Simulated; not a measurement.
## ScAl: a phonon run with occupations cold, width 0.3 eV

Method: DFT PBE, scalar-relativistic, plane waves, PAW.

Launched with:
```bash
dft run input.yaml --threads 1 --pin off --max-ram 3072MiB --backend cpu --events-out ev --progress --plain --runs-dir out
```

Input (bare energies are in eV):
```yaml
crystal:
  lattice:
    - [3.3827227812, 0.0, 0.0]
    - [0.0, 3.3827227812, 0.0]
    - [0.0, 0.0, 3.3827227812]
  atoms:
    - { symbol: Sc, position: [0.5, 0.5, 0.5] }
    - { symbol: Al, position: [0.0, 0.0, 0.0] }
basis:
  ecutwfc: 420
kpoints:
  mp_grid: { grid: [12, 12, 12] }
hamiltonian:
  xc: pbe
scf:
  occupations: { method: cold, width: 0.3 }
output:
  eigenvalues: true
phonons:
  method: dfpt
```

From the output:
```
--- Phonons (Γ-DFPT): 2 representative perturbations + reference, on 196 of 1728 k-points (Σ response iterations 6) ---
  k mesh reduced under 8 symmetry operations, with k and −k counted as one. Each operation leaves every solved perturbation unchanged. A smaller set is not used because it would not reduce the number of displacements ...
  ASR residual: 2.238e-5 → 0.000e0 eV/Å²; symmetrization residual: 2.941e-6 eV/Å²
  ASR residual per site (eV/Å²): 2.24e-5 1.58e-5
  Γ frequencies (cm⁻¹): 0.00 0.00 0.00 277.86 277.86 277.86
  non-analytic LO–TO correction: not included (Born effective charges unavailable; polar crystals: no LO–TO splitting at Γ)
```

Time: 14 s on 1 thread of Intel(R) Xeon(R) Platinum 8488C (Sapphire Rapids), with other jobs on the host, peak memory 0.64 GiB.

Beside the reference run (Plane waves to 420 eV; Γ-centred k mesh 12×12×12; Fermi-Dirac smearing of 0.15 eV. No spin polarisation. Phonons by linear response, acoustic sum rule imposed.), the optical modes at Γ (cm⁻¹, by rank, those that always equal the one before left out, no LO field; i marks imaginary):
```json
{"setting": "reference run", "mode 1": "278"}
{"setting": "occupations cold, width 0.3 eV", "mode 1": "278"}
```

In a metal, frequencies and elastic constants depend on the k mesh and the smearing, soft modes and shear constants most.